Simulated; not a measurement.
## VPO5, one structure, two calculations

Cell: a computed structure from the Materials Project (it need not be an observed phase), atoms as given.

Space group P4/n:1 (No. 85); a = 6.1845, c = 4.2173 Å.

```csv
site,Wyckoff,site symmetry,x,y,z
V,2c,4..,0.5000,0.0000,0.3774
P,2b,-4..,0.5000,0.5000,0.5000
O5,2c,4..,0.0000,0.5000,0.2453
O6,8g,1,0.7009,0.5121,0.7120
```

One atom of each set is listed.

First run. Computed with an electronic-structure code: DFT, PBE, plane waves and PAW, scalar-relativistic, 420 eV cutoff, Γ-centred 4×4×5 k-points, Fermi–Dirac smearing 0.02 eV.

```json
{"site": "V", "V_zz (10²¹ V/m²)": "2.83", "η": "0.00"}
{"site": "P", "V_zz (10²¹ V/m²)": "1.82", "η": "0.00"}
{"site": "O5", "V_zz (10²¹ V/m²)": "-1.73", "η": "0.00"}
{"site": "O6", "V_zz (10²¹ V/m²)": "9.36", "η": "0.18"}
```

Second run. The same atoms and settings, except that the functional is r2SCAN and the cutoff is 500 eV.

Q: What does the second run give?

A: 

| site | V_zz | η | change of V_zz |
| --- | --- | --- | --- |
| V | 3.02 | 0.00 | +0.19 |
| P | 1.80 | 0.00 | -0.02 |
| O5 | -1.29 | 0.00 | +0.44 |
| O6 | 9.59 | 0.20 | +0.23 |

The largest change of V_zz is on O5, from -1.73 to -1.29. In per cent, |V_zz| changes by +7 on V, -1 on P, -26 to +3 on O (all sites that start above 0.5).

For the first run: At this cell the PBE pressure is 6 GPa, so with PBE the cell would grow if it were relaxed. The entry's cell may itself be off. The largest force is 0.7 eV/Å, so the atoms aren't at the calculated equilibrium and relaxing them would move these values.
For the second run: The largest force is 1.1 eV/Å, so the atoms aren't at the calculated equilibrium and relaxing them would move these values.

Of two timed runs behind this (inputs of 14 atoms), the shorter took 19 s of wall time and the longer 34 s, on one thread of Arm Neoverse V2. Launch command: `dft run input.yaml --threads 1 --pin off --max-ram 2560MiB --backend cpu --events-out ev --progress --plain --runs-dir out`. The hosts were shared, and the program was a development build.
